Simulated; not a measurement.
**An input for Ni**

The cell (1 atom) is Ni as a measured crystal structure (space group Fm-3m). Source: COD entry 2102293; the sample's temperature and pressure aren't taken into account, and it need not be the stable phase.

Method: development build ahead of 0.2.0, DFT, PBE, PAW, plane waves, scalar-relativistic.

```yaml
crystal:
  lattice:
    - [0.0, 1.7721, 1.7721]
    - [1.7721, 0.0, 1.7721]
    - [1.7721, 1.7721, 0.0]
  atoms:
    - { symbol: Ni, position: [0.0, 0.0, 0.0], spin: 2.0 }
magnetization:
  spin_polarized: true
hamiltonian:
  xc: pbe
  pseudopotentials: { kind: paw }
basis:
  ecutwfc: 420
kpoints:
  mp_grid: { grid: [14, 14, 14] }
scf:
  occupations: { method: fermi_dirac, width: 0.05 }
  lower_state_search: "off"
  maxiter: 80
output:
  forces: true
  stress: true
```

A small moment in a metal is sensitive to the mesh and the smearing. With one magnetic atom in the cell its copies can only be parallel; orders in a larger cell may lie lower. Only one magnetic start was run, with no search, so the state need not be the lowest.

Launched as:
```sh
dft run input.yaml --threads 2 --pin off --max-ram 5120MiB --backend cpu --events-out ev --progress --plain --runs-dir out
```

Machine: 2 threads of Arm Neoverse N1, with other jobs on the host.

Does the program run this input?

No, it refuses it: YAML parse error: error: line 20 column 3: unknown field `maxiter`, expected one of max_iter, algorithm, n_extra_bands, self_checks, convergence, lower_state_search, omitted_lower_state_checks, lower_solution_reach, mixing, occupations, eigensolver, initial_density, exx [...]

What has to change?

The fault: misspelt key scf.maxiter. The key is scf.max_iter. Without it the same cell converges in 11 iterations, spin-polarised, site moments Ni1 0.68 μB, total 0.64 μB per cell, no gap on the k-mesh.
